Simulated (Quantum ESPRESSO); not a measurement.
NaF (Villiaumite): single point with PBE0

NaF (Villiaumite):

```
Na F
1.0
     0.00000    2.32000    2.32000
     2.32000    0.00000    2.32000
     2.32000    2.32000    0.00000
Na F
1 1
Cartesian
  0.0000 0.0000 0.0000
  2.3200 2.3200 2.3200
```

| Property | Result |
| --- | --- |
| Program | Quantum ESPRESSO 7.5 |
| Task | single point |
| Functional | PBE0 |
| Potentials or basis | SG15 PBE 1.2 |
| Cutoff | 952 eV |
| Density cutoff | 3810 eV |
| k mesh | 8 × 8 × 8 |
| Occupations | fixed |
| Spin | no spin polarisation |
| q mesh for exact exchange | 4 × 4 × 4 |
| Cutoff for exact exchange | 1904.8 eV |
| Mixing beta | 0.5 |
| Most SCF iterations | 120 |
| SCF threshold | 1e-07 Ry |

```json
{"Band gap on the k mesh": "9.20 eV, direct"}
```

Levels at points of the mesh, in eV from the valence-band top:
```tsv
k point	band 5	band 6	band 7	band 8	band 9	band 10	band 11	band 12
(0.00, 0.00, 0.00)	-19.95	0.00	0.00	0.00	9.20	22.17	22.17	22.17
(0.00, 0.00, -0.50)	-19.45	-1.62	-0.27	-0.27	13.78	15.61	23.37	23.37
(0.00, -0.50, -0.50)	-20.00	-1.32	-0.43	-0.43	16.27	16.29	16.78	23.17
```

Run time: 5.3 min on 2 MPI ranks on Arm Neoverse V1, with other jobs on the host, peak memory 1.4 GiB a rank.

Caveat: the q mesh for exact exchange is coarse, so the values aren't converged, least of all with exact exchange; the mesh is coarse for exact exchange, which widens gaps.
